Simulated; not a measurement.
## Na3ScF6 from NaF and ScF3: a reaction energy, step by step

With the Python package of the program (0.2.0).

The cells in order, each with its output:

**Cell 1**
```python
from collections import Counter
import warnings

import dft as az
import numpy as np
```

**Cell 2**
```python
PHASES = {
    "Na3ScF6 Fm-3m": (
        [[0.0, 4.215315, 4.215315], [4.215315, 0.0, 4.215315], [4.215315, 4.215315, 0.0]],
        [
            ("Na", [0.75, 0.75, 0.75]),
            ("Na", [0.25, 0.25, 0.25]),
            ("Na", [0.5, 0.5, 0.5]),
            ("Sc", [0.0, 0.0, 0.0]),
            ("F", [0.760996, 0.239004, 0.239004]),
            ("F", [0.239004, 0.239004, 0.760996]),
            ("F", [0.239004, 0.760996, 0.760996]),
            ("F", [0.239004, 0.760996, 0.239004]),
            ("F", [0.760996, 0.239004, 0.760996]),
            ("F", [0.760996, 0.760996, 0.239004]),
        ],
    ),
    "NaF Fm-3m": (
        [[0.0, 2.32, 2.32], [2.32, 0.0, 2.32], [2.32, 2.32, 0.0]],
        [
            ("Na", [0.0, 0.0, 0.0]),
            ("F", [0.5, 0.5, 0.5]),
        ],
    ),
    "ScF3 R32": (
        [[2.833416, 1.635874, 2.339264], [-2.833416, 1.635874, 2.339264], [0.0, -3.271747, 2.339264]],
        [
            ("Sc", [0.0, 0.0, 0.0]),
            ("F", [0.5, 0.275, 0.725]),
            ("F", [0.725, 0.5, 0.275]),
            ("F", [0.275, 0.725, 0.5]),
        ],
    ),
}
```

**Cell 3**
```python
def build(vectors, sites):
    crystal = az.Crystal(lattice=az.Lattice.of(vectors))
    for symbol, position in sites:
        crystal = crystal.atom(symbol, position)
    return crystal


def run_phase(name, crystal):
    calc = crystal.calculation()
    calc = calc.functional("lda")
    calc = calc.basis(21 * az.Ha).kpoints(spacing=0.4)
    calc = calc.occupations("fixed")
    calc = calc.stress()
    calc = calc.relax(force_tolerance=0.02, fix_cell=["shape"])
    return calc.run(threads=1, pin="off")


def counts(outcome):
    return Counter(site.symbol for site in outcome.lattice.sites)
```

**Cell 4**
```python
def volume_per_atom(outcome):
    return abs(np.linalg.det(outcome.lattice.cell_ang)) / len(outcome.lattice.sites)
```

**Cell 5**
```python
warnings.simplefilter("ignore")
```

**Cell 6**
```python
phases = {name: build(*cell) for name, cell in PHASES.items()}
```

**Cell 7**
```python
done = {name: run_phase(name, crystal) for name, crystal in phases.items()}
```

**Cell 8**
```python
# balance the reaction cell by cell
elements = sorted(counts(done["Na3ScF6 Fm-3m"]))
matrix = np.array([[counts(done[name])[e] for name in ("NaF Fm-3m", "ScF3 R32")] for e in elements], float)
x = np.linalg.lstsq(matrix, [counts(done["Na3ScF6 Fm-3m"])[e] for e in elements], rcond=None)[0]
energy = done["Na3ScF6 Fm-3m"].report["free_energy_ev"] - sum(k * done[name].report["free_energy_ev"] for k, name in zip(x, ("NaF Fm-3m", "ScF3 R32")))
n = len(done["Na3ScF6 Fm-3m"].lattice.sites)
before = sum(k * len(done[name].lattice.sites) * volume_per_atom(done[name]) for k, name in zip(x, ("NaF Fm-3m", "ScF3 R32"))) / n
print(f"{x[0]:.3f} cells of NaF Fm-3m + {x[1]:.3f} cells of ScF3 R32 -> 1 cell of Na3ScF6 Fm-3m")
print(f"reaction energy {1000 * energy / n:+.1f} meV/atom ({96.4853 * energy / n:+.2f} kJ per mole of atoms)")
print(f"volume per atom {before:.3f} -> {volume_per_atom(done['Na3ScF6 Fm-3m']):.3f} A^3")
```
Output:
```text
3.000 cells of NaF Fm-3m + 1.000 cells of ScF3 R32 -> 1 cell of Na3ScF6 Fm-3m
reaction energy +80.5 meV/atom (+7.77 kJ per mole of atoms)
volume per atom 13.116 -> 13.461 A^3
```

The reaction energy is +80.5 meV an atom, so the product lies above the reactants. The volume per atom goes from 13.116 to 13.461 Å³ (+2.6 %).

Reading the output:
- The run is spin-unpolarised.
- Atoms and volume are relaxed with the cell's shape held, which in cells of lower than cubic symmetry can hide stresses and shift volumes.
- The cells come from databases of deposited and of computed structures, and not all need be stable phases.
- The reactants and the product are the structures named, not necessarily the lowest of each compound, so sign and change of volume hang on that choice. A semilocal functional's error on such energies is often 0.05 to 0.1 eV an atom, and 0.1 to 0.3 eV against gases such as O2 or F2.
- Wall time of the script: 47 s on 1 thread of Arm Neoverse V1 (shared host), peak memory 0.52 GiB.
